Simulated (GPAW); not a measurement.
# ZrO2 (Fm-3m) in GPAW: further runs

The runs below take ZrO2 through relaxation of cell and atoms, single point, with BLYP+D3(BJ), BLYP+D4, PBE.

Program: GPAW 26.7.0. These are calculated values, not measurements. Logs are shortened: lines on timing, memory, paths and dates and some standing lists are left out, and cuts for length are marked. The log counts tension as positive stress, the text compression.

**1. The structure**

Symmetry: Fm-3m, No. 225, cubic system. Conventional cell: a = 5.090 Å, b = 5.090 Å, c = 5.090 Å, α = 90.00°, β = 90.00°, γ = 90.00°. Zr (site symmetry m-3m) has 8 O at 2.20 Å as nearest neighbours. Around O (site symmetry -43m) lie 4 Zr at 2.20 Å.

Measurements of this composition are mostly on another form, of space group No. 14.

**2. Relaxation of cell and atoms, BLYP+D3(BJ)**

run.py reads:

```python
from ase.calculators.mixing import SumCalculator
from ase.filters import FrechetCellFilter
from ase.io import read, write
from ase.optimize import LBFGS
from dftd3.ase import DFTD3
from gpaw import GPAW, PW, setup_paths

setup_paths.insert(0, '.')

atoms = read('ZrO2.xyz')

calc = GPAW(mode=PW(800),
            xc='BLYP',
            kpts={'size': (9, 9, 9), 'gamma': True},
            occupations={'name': 'fermi-dirac', 'width': 0.05},
            nbands=24,
            convergence={'density': 1e-05, 'forces': 0.0001},
            eigensolver='davidson',
            maxiter=150,
            txt='gpaw.txt')
atoms.calc = SumCalculator([calc, DFTD3(method='blyp', damping='d3bj')])
opt = LBFGS(FrechetCellFilter(atoms), trajectory='relax.traj', logfile='-')
done = opt.run(fmax=0.02, steps=40)
calc.write('gs.gpw')
write('result.traj', atoms)
print('Converged:', done)
print('Cell:', atoms.cell.cellpar().round(4))
print('Volume:', round(atoms.get_volume(), 4))
print(atoms.get_scaled_positions().round(5))
```

ZrO2.xyz reads:

```xyz
3
Lattice="0.0000000000 2.5450727058 2.5450727058 2.5450727058 0.0000000000 2.5450727058 2.5450727058 2.5450727058 0.0000000000" Properties=species:S:1:pos:R:3 pbc="T T T"
Zr     0.0000000000      0.0000000000      0.0000000000
O      3.8176090587      3.8176090587      3.8176090587
O      1.2725363529      1.2725363529      1.2725363529
```

Potentials or basis: PAW data sets generated in the run's folder for this functional, pw.

Started as:

```console
$ gpaw-setup -f BLYP O Zr
$ OMP_NUM_THREADS=1 python run.py
```

gpaw.txt:

```text
__  _  _
 | _ |_)|_||  |
 |__||  | ||/\| - 26.7.0

Input parameters:
  mode=PW(ecut=800.0),
  convergence={'density': 1e-05, 'forces': 0.0001},
  eigensolver=Davidson(niter=2),
  kpts=MonkhorstPack(size=(9, 9, 9), gamma=True),
  maxiter=150,
  nbands=24,
  occupations=Occupations(name='fermi-dirac', width=0.05),
  xc=XC(name='BLYP')

Diagonalizing LCAO Hamiltonian
Converting LCAO to pw mode

                   O

           O

       Zr

Atoms  # Å, Bohr magnetons
|   | symbol |        x |        y |        z |    initial magnetic moments |
|---|--------|----------|----------|----------|-----------------------------|
| 0 |     Zr | 0.000000 | 0.000000 | 0.000000 | ( 0.0000,  0.0000,  0.0000) |
| 1 |      O | 3.817609 | 3.817609 | 3.817609 | ( 0.0000,  0.0000,  0.0000) |
| 2 |      O | 1.272536 | 1.272536 | 1.272536 | ( 0.0000,  0.0000,  0.0000) |

Unit cell  # Å
| periodic |        x |        y |        z |  lengths |    angles |
|----------|----------|----------|----------|----------|-----------|
|      yes | 0.000000 | 2.545073 | 2.545073 | 3.599276 | 60.000000 |
|      yes | 2.545073 | 0.000000 | 2.545073 | 3.599276 | 60.000000 |
|      yes | 2.545073 | 2.545073 | 0.000000 | 3.599276 | 60.000000 |

Number of symmetries: 48
Symmetry operations  # r_c * U_cc + t_c -> r_c
|    | kind |            matrix            |
|----|------|------------------------------|
|  0 |  σ   |  1, 0, 0,  1, 0,-1,  1,-1, 0 |
|  1 |  C2  |  1, 0, 0,  1,-1, 0,  1, 0,-1 |
|  2 |  E   |  1, 0, 0,  0, 1, 0,  0, 0, 1 |
|  3 |  σ   |  1, 0, 0,  0, 0, 1,  0, 1, 0 |
|  4 |  C4  |  1, 0,-1,  1, 0, 0,  1,-1, 0 |
|  5 |  S6  |  1, 0,-1,  1,-1, 0,  1, 0, 0 |
|  6 |  σ   |  1, 0,-1,  0, 1,-1,  0, 0,-1 |
|  7 |  C3  |  1, 0,-1,  0, 0,-1,  0, 1,-1 |
|  8 |  S6  |  1,-1, 0,  1, 0, 0,  1, 0,-1 |
|  9 |  C4  |  1,-1, 0,  1, 0,-1,  1, 0, 0 |
| 10 |  C3  |  1,-1, 0,  0,-1, 1,  0,-1, 0 |
| 11 |  σ   |  1,-1, 0,  0,-1, 0,  0,-1, 1 |
| 12 |  σ   |  0, 1, 0,  1, 0, 0,  0, 0, 1 |
| 13 |  C4  |  0, 1, 0,  0, 1,-1, -1, 1, 0 |
[... 160 lines left out ...]
convergence criteria:
- Maximum integral of absolute [dens]ity change: 1e-05 electrons / valence electron
- Maximum change in the atomic [forces] across last 2 cycles: 0.0001 eV/Ang OR
Maximum error relative to the maximum force is below inf
- Maximum [total energy] change in last 3 cyles: 0.0005 eV / valence electron
- Maximum integral of absolute [eigenst]ate change: 4e-08 eV^2 / valence electron
maximum number of iterations: 150

SCF iterations
|iter     | |      energy | eigst |  dens |force |
|---------|-|-------------|-------|-------|------|
|iter:   1| |  -31.494774 | +0.10 |       |      |
|iter:   2| |  -30.146256 | -1.06 | -0.77 |      |
|iter:   3| |  -26.750470 | -0.70 | -0.83 |      |
|iter:   4| |  -26.725705 | -2.03 | -1.43 |      |
|iter:   5| |  -26.727713 | -2.56 | -1.67 |      |
|iter:   6| |  -26.727229c| -4.22 | -2.69 |      |
|iter:   7| |  -26.727259c| -5.03 | -3.22 |      |
|iter:   8| |  -26.727263c| -6.18 | -3.74 |      |
|iter:   9| |  -26.727263c| -7.16 | -4.48 |      |
|iter:  10| |  -26.727263c| -8.42c| -5.24c|      |
|iter:  11| |  -26.727263c| -9.59c| -5.74c|-17.21c|

Converged in 11 steps
Energy contributions relative to reference atoms: (reference = -101993.465458)

Energy contributions:
  Kinetic:          30.559545
  Coulomb:         -33.428364
  Zero:              0.551211
  External:          0.000000
  Xc:              -24.409654
  Entropy:          -0.000000
  Spinorbit:         0.000000
  ----------------------------
  Free energy:     -26.727263
  Extrapolated:    -26.727263
[... 35 lines left out ...]
Stress tensor  # eV/Ang^3
|         x |         y |         z |
|-----------|-----------|-----------|
| -0.046685 |  0.000000 | -0.000000 |
|  0.000000 | -0.046685 | -0.000000 |
| -0.000000 | -0.000000 | -0.046685 |

Forces  # eV/Ang
|        x |        y |        z |
|----------|----------|----------|
|  0.00000 | -0.00000 | -0.00000 |  # Zr   0
| -0.00000 |  0.00000 |  0.00000 |  # O    1
|  0.00000 |  0.00000 | -0.00000 |  # O    2

Interpolating wave functions to new cell

                   O

           O

       Zr

Atoms  # Å, Bohr magnetons
|   | symbol |        x |        y |        z |    initial magnetic moments |
|---|--------|----------|----------|----------|-----------------------------|
| 0 |     Zr | 0.000000 | 0.000000 | 0.000000 | ( 0.0000,  0.0000,  0.0000) |
| 1 |      O | 3.815528 | 3.815528 | 3.815528 | ( 0.0000,  0.0000,  0.0000) |
| 2 |      O | 1.271843 | 1.271843 | 1.271843 | ( 0.0000,  0.0000,  0.0000) |

Unit cell  # Å
| periodic |        x |         y |        z |  lengths |    angles |
|----------|----------|-----------|----------|----------|-----------|
|      yes | 0.000000 |  2.543686 | 2.543686 | 3.597315 | 60.000000 |
|      yes | 2.543686 | -0.000000 | 2.543686 | 3.597315 | 60.000000 |
|      yes | 2.543686 |  2.543686 | 0.000000 | 3.597315 | 60.000000 |

Number of symmetries: 48
Symmetry operations  # r_c * U_cc + t_c -> r_c
|    | kind |            matrix            |
|----|------|------------------------------|
|  0 |  σ   |  1, 0, 0,  1, 0,-1,  1,-1, 0 |
|  1 |  C2  |  1, 0, 0,  1,-1, 0,  1, 0,-1 |
|  2 |  E   |  1, 0, 0,  0, 1, 0,  0, 0, 1 |
|  3 |  σ   |  1, 0, 0,  0, 0, 1,  0, 1, 0 |
|  4 |  C4  |  1, 0,-1,  1, 0, 0,  1,-1, 0 |
|  5 |  S6  |  1, 0,-1,  1,-1, 0,  1, 0, 0 |
|  6 |  σ   |  1, 0,-1,  0, 1,-1,  0, 0,-1 |
|  7 |  C3  |  1, 0,-1,  0, 0,-1,  0, 1,-1 |
|  8 |  S6  |  1,-1, 0,  1, 0, 0,  1, 0,-1 |
|  9 |  C4  |  1,-1, 0,  1, 0,-1,  1, 0, 0 |
| 10 |  C3  |  1,-1, 0,  0,-1, 1,  0,-1, 0 |
| 11 |  σ   |  1,-1, 0,  0,-1, 0,  0,-1, 1 |
| 12 |  σ   |  0, 1, 0,  1, 0, 0,  0, 0, 1 |
| 13 |  C4  |  0, 1, 0,  0, 1,-1, -1, 1, 0 |
[... 160 lines left out ...]
convergence criteria:
- Maximum integral of absolute [dens]ity change: 1e-05 electrons / valence electron
- Maximum change in the atomic [forces] across last 2 cycles: 0.0001 eV/Ang OR
Maximum error relative to the maximum force is below inf
- Maximum [total energy] change in last 3 cyles: 0.0005 eV / valence electron
- Maximum integral of absolute [eigenst]ate change: 4e-08 eV^2 / valence electron
maximum number of iterations: 150

SCF iterations
|iter     | |      energy | eigst |  dens |force |
|---------|-|-------------|-------|-------|------|
|iter:   1| |  -26.724414 |       |       |      |
|iter:   2| |  -26.724400 | -5.28 | -2.90 |      |
|iter:   3| |  -26.724531c| -4.91 | -2.95 |      |
|iter:   4| |  -26.724589c| -6.52 | -3.62 |      |
|iter:   5| |  -26.724613c| -6.93 | -3.88 |      |
|iter:   6| |  -26.724613c| -8.29c| -4.76 |      |
|iter:   7| |  -26.724613c| -9.56c| -5.53c|      |
|iter:   8| |  -26.724613c|-10.73c| -5.88c|-16.97c|

Converged in 8 steps
Energy contributions relative to reference atoms: (reference = -101993.465458)

Energy contributions:
  Kinetic:          30.857057
  Coulomb:         -33.667108
  Zero:              0.549884
  External:          0.000000
  Xc:              -24.464446
  Entropy:           0.000000
  Spinorbit:         0.000000
  ----------------------------
  Free energy:     -26.724613
  Extrapolated:    -26.724613
[... 35 lines left out ...]
Stress tensor  # eV/Ang^3
|         x |         y |         z |
|-----------|-----------|-----------|
| -0.049291 |  0.000000 |  0.000000 |
|  0.000000 | -0.049291 |  0.000000 |
|  0.000000 |  0.000000 | -0.049291 |

Forces  # eV/Ang
|       x |        y |        z |
|---------|----------|----------|
| 0.00000 | -0.00000 | -0.00000 |  # Zr   0
| 0.00000 | -0.00000 |  0.00000 |  # O    1
| 0.00000 | -0.00000 |  0.00000 |  # O    2

Interpolating wave functions to new cell

                   O

           O

       Zr

Atoms  # Å, Bohr magnetons
|   | symbol |         x |        y |         z |    initial magnetic moments |
|---|--------|-----------|----------|-----------|-----------------------------|
| 0 |     Zr | -0.000000 | 0.000000 | -0.000000 | ( 0.0000,  0.0000,  0.0000) |
| 1 |      O |  3.808652 | 3.808652 |  3.808652 | ( 0.0000,  0.0000,  0.0000) |
| 2 |      O |  1.269551 | 1.269551 |  1.269551 | ( 0.0000,  0.0000,  0.0000) |

Unit cell  # Å
| periodic |        x |        y |         z |  lengths |    angles |
|----------|----------|----------|-----------|----------|-----------|
|      yes | 0.000000 | 2.539101 |  2.539101 | 3.590832 | 60.000000 |
|      yes | 2.539101 | 0.000000 |  2.539101 | 3.590832 | 60.000000 |
|      yes | 2.539101 | 2.539101 | -0.000000 | 3.590832 | 60.000000 |

Number of symmetries: 48
Symmetry operations  # r_c * U_cc + t_c -> r_c
|    | kind |            matrix            |
|----|------|------------------------------|
|  0 |  σ   |  1, 0, 0,  1, 0,-1,  1,-1, 0 |
|  1 |  C2  |  1, 0, 0,  1,-1, 0,  1, 0,-1 |
|  2 |  E   |  1, 0, 0,  0, 1, 0,  0, 0, 1 |
|  3 |  σ   |  1, 0, 0,  0, 0, 1,  0, 1, 0 |
|  4 |  C4  |  1, 0,-1,  1, 0, 0,  1,-1, 0 |
|  5 |  S6  |  1, 0,-1,  1,-1, 0,  1, 0, 0 |
|  6 |  σ   |  1, 0,-1,  0, 1,-1,  0, 0,-1 |
|  7 |  C3  |  1, 0,-1,  0, 0,-1,  0, 1,-1 |
|  8 |  S6  |  1,-1, 0,  1, 0, 0,  1, 0,-1 |
|  9 |  C4  |  1,-1, 0,  1, 0,-1,  1, 0, 0 |
| 10 |  C3  |  1,-1, 0,  0,-1, 1,  0,-1, 0 |
| 11 |  σ   |  1,-1, 0,  0,-1, 0,  0,-1, 1 |
| 12 |  σ   |  0, 1, 0,  1, 0, 0,  0, 0, 1 |
| 13 |  C4  |  0, 1, 0,  0, 1,-1, -1, 1, 0 |
[... 160 lines left out ...]
convergence criteria:
- Maximum integral of absolute [dens]ity change: 1e-05 electrons / valence electron
- Maximum change in the atomic [forces] across last 2 cycles: 0.0001 eV/Ang OR
Maximum error relative to the maximum force is below inf
- Maximum [total energy] change in last 3 cyles: 0.0005 eV / valence electron
- Maximum integral of absolute [eigenst]ate change: 4e-08 eV^2 / valence electron
maximum number of iterations: 150

SCF iterations
|iter     | |      energy | eigst |  dens |force |
|---------|-|-------------|-------|-------|------|
|iter:   1| |  -26.717034 |       |       |      |
|iter:   2| |  -26.716451 | -4.26 | -2.41 |      |
|iter:   3| |  -26.714693c| -3.91 | -2.45 |      |
|iter:   4| |  -26.714800c| -5.58 | -3.37 |      |
|iter:   5| |  -26.714848c| -6.20 | -3.64 |      |
|iter:   6| |  -26.714848c| -7.17 | -4.12 |      |
|iter:   7| |  -26.714848c| -8.87c| -5.15c|      |
|iter:   8| |  -26.714848c| -9.90c| -5.62c|-17.21c|

Converged in 8 steps
Energy contributions relative to reference atoms: (reference = -101993.465458)

Energy contributions:
  Kinetic:          31.848247
  Coulomb:         -34.462023
  Zero:              0.545405
  External:          0.000000
  Xc:              -24.646476
  Entropy:          -0.000000
  Spinorbit:         0.000000
  ----------------------------
  Free energy:     -26.714848
  Extrapolated:    -26.714848
[... 35 lines left out ...]
Stress tensor  # eV/Ang^3
|         x |         y |         z |
|-----------|-----------|-----------|
| -0.058031 | -0.000000 |  0.000000 |
| -0.000000 | -0.058031 |  0.000000 |
|  0.000000 |  0.000000 | -0.058031 |

Forces  # eV/Ang
|        x |       y |       z |
|----------|---------|---------|
| -0.00000 | 0.00000 | 0.00000 |  # Zr   0
|  0.00000 | 0.00000 | 0.00000 |  # O    1
|  0.00000 | 0.00000 | 0.00000 |  # O    2

# Writing to gs.gpw (mode='')
```

It took 69 s on 1 thread of Arm Neoverse V1, shared host; peak memory 0.25 GiB.

Results:

| Quantity | Value |
| --- | --- |
| Free energy | -28.5292 eV |
| Relaxed volume | 10.91 Å³/atom |
| Relaxed cell | a = 3.591 Å, b = 3.591 Å, c = 3.591 Å, α = 60.00°, β = 60.00°, γ = 60.00° |
| Space group after relaxing (to 0.05 Å) | Fm-3m (No. 225) |
| Energy gained by relaxing | 0.3 meV/atom |
| Ionic steps | 3 |
| Pressure after relaxing | 0.0 GPa |
| Band gap on the k mesh | 3.51 eV, indirect (least direct gap 3.98 eV) |
| Dispersion energy per atom | -0.605 eV |

Step by step:
```csv
step,energy change (eV),largest force (eV/Å),pressure (GPa),volume (Å³)
1,0.0000,0.0000,-1.67,32.97
2,-0.0004,0.0000,-1.28,32.92
3,-0.0009,0.0000,0.01,32.74
```

Final structure:
```xyz
3
Lattice="0.0000 2.5391 2.5391 2.5391 0.0000 2.5391 2.5391 2.5391 0.0000" Properties=species:S:1:pos:R:3 pbc="T T T"
Zr    0.0000    0.0000    0.0000
O     3.8087    3.8087    3.8087
O     1.2696    1.2696    1.2696
```

Caveat: the real-space grid changes only in steps as the cell moves; an odd mesh through Γ misses points on the zone boundary, where band edges often lie.

**3. Relaxation of cell and atoms, BLYP+D4**

run.py: that of step 2 with these lines changed.

```diff
@@ -3,4 +3,4 @@
 from ase.io import read, write
-from ase.optimize import LBFGS
-from dftd3.ase import DFTD3
+from ase.optimize import BFGS
+from dftd4.ase import DFTD4
 from gpaw import GPAW, PW, setup_paths
@@ -20,5 +20,5 @@
             txt='gpaw.txt')
-atoms.calc = SumCalculator([calc, DFTD3(method='blyp', damping='d3bj')])
-opt = LBFGS(FrechetCellFilter(atoms), trajectory='relax.traj', logfile='-')
-done = opt.run(fmax=0.02, steps=40)
+atoms.calc = SumCalculator([calc, DFTD4(method='blyp')])
+opt = BFGS(FrechetCellFilter(atoms), trajectory='relax.traj', logfile='-')
+done = opt.run(fmax=0.02, steps=60)
 calc.write('gs.gpw')
```

ZrO2.xyz is that of step 2.

Potentials or basis: PAW data sets generated in the run's folder for this functional, pw.

Started as:

```console
$ gpaw-setup -f BLYP O Zr
$ OMP_NUM_THREADS=1 python run.py
```

Run time: 33 s. Hardware: 1 thread of Arm Neoverse V1, shared host; peak memory 0.18 GiB.

The run converged. Its results:

| Property | Result |
| --- | --- |
| Free energy | -27.8970 eV |
| Pressure after relaxing | 0.1 GPa |
| Band gap on the k mesh | 3.48 eV, indirect (least direct gap 3.95 eV) |
| Dispersion energy per atom | -0.390 eV |

Final structure:
```
CELL_PARAMETERS angstrom
0.00000 2.54507 2.54507
2.54507 0.00000 2.54507
2.54507 2.54507 0.00000
ATOMIC_POSITIONS crystal
Zr 0.00000 0.00000 0.00000
O 0.75000 0.75000 0.75000
O 0.25000 0.25000 0.25000
```

Levels at points of the mesh, in eV from the valence-band top:
```
           k point  band 9  band 10  band 11  band 12  band 13  band 14  band 15  band 16
(0.00, 0.00, 0.00)   -5.09    -0.47    -0.47    -0.47     3.48     3.48     6.94     9.39
```

Caveat: the relaxation stopped at its first step, so nothing moved; the real-space grid changes only in steps as the cell moves; an odd mesh through Γ misses points on the zone boundary, where band edges often lie. Expect the measured gap to be larger: semilocal functionals such as BLYP lack the derivative discontinuity.

**4. Single point, PBE**

run.py reads:

```python
from ase.dft.bandgap import bandgap
from ase.io import read, write
from ase.units import GPa
from gpaw import GPAW, PW

atoms = read('POSCAR')

calc = GPAW(mode=PW(800),
            xc='PBE',
            kpts={'size': (9, 9, 9), 'gamma': True},
            occupations={'name': 'methfessel-paxton', 'order': 0, 'width': 0.028999999999999998},
            nbands=24,
            convergence={'density': 1e-05, 'energy': 1e-05},
            maxiter=150,
            txt='gpaw.txt')
atoms.calc = calc
energy = atoms.get_potential_energy()
forces = atoms.get_forces()
stress = atoms.get_stress()
calc.write('gs.gpw')
write('result.traj', atoms)
print(f'Energy: {energy:.6f} eV')
print('Forces (eV/A):')
print(forces.round(4))
print('Stress (GPa):', (stress / GPa).round(3))
print('Fermi level:', round(calc.get_fermi_level(), 4), 'eV')
print(f'Gap: {bandgap(calc)[0]:.4f} eV, direct: {bandgap(calc, direct=True)[0]:.4f} eV')
```

POSCAR reads:

```
ZrO2
1.0
    0.0000000000      2.5450727058      2.5450727058
    2.5450727058      0.0000000000      2.5450727058
    2.5450727058      2.5450727058      0.0000000000
Zr O
1 2
Direct
    0.0000000000      0.0000000000      0.0000000000
    0.7500000000      0.7500000000      0.7500000000
    0.2500000000      0.2500000000      0.2500000000
```

Potentials or basis: GPAW PAW data sets (gpaw-data 1.2.1), pw.

Started as:

```console
$ OMP_NUM_THREADS=1 python run.py
```

It took 31 s on 1 thread of Arm Neoverse V1, shared host; peak memory 0.18 GiB.

The run converged. Its results:

```
Free energy            : -28.0052 eV
Pressure               : 1.7 GPa
Band gap on the k mesh : 3.41 eV, indirect (least direct gap 3.89 eV)
```

Levels at points of the mesh, in eV from the valence-band top:
```csv
k point,band 8,band 9,band 10,band 11,band 12,band 13,band 14,band 15,band 16,band 17
"(0.00, 0.00, 0.00)",-5.17,-5.17,-0.48,-0.48,-0.48,3.41,3.41,6.64,9.41,9.41
```

Caveat: an odd mesh through Γ misses points on the zone boundary, where band edges often lie.

**5. Summary**

```csv
task,level,potentials or basis,cell,smearing,eigensolver,optimizer,fmax,max steps,convergence,gap on the mesh (eV),pressure (GPa)
relaxation of cell and atoms,BLYP+D3(BJ),"PAW data sets generated in the run's folder for this functional, pw",relaxed,fermi-dirac 0.05 eV,davidson,LBFGS,0.02 eV/Å,40,density=1e-05 forces=0.0001,3.51,0.0
relaxation of cell and atoms,BLYP+D4,"PAW data sets generated in the run's folder for this functional, pw",relaxed,fermi-dirac 0.05 eV,davidson,BFGS,0.02 eV/Å,60,density=1e-05 forces=0.0001,3.48,0.1
single point,PBE,"GPAW PAW data sets (gpaw-data 1.2.1), pw",as given,gaussian 0.029 eV,-,-,-,-,-,3.41,1.7
```

Alike in all rows: no spin polarisation; k mesh 9 × 9 × 9; cutoff (eV) 800.

Caveats: an odd mesh through Γ misses points on the zone boundary, where band edges often lie; the real-space grid changes only in steps as the cell moves (some runs); the relaxation stopped at its first step, so nothing moved (some runs).

Absolute energies hang on the potentials; compare differences alone.
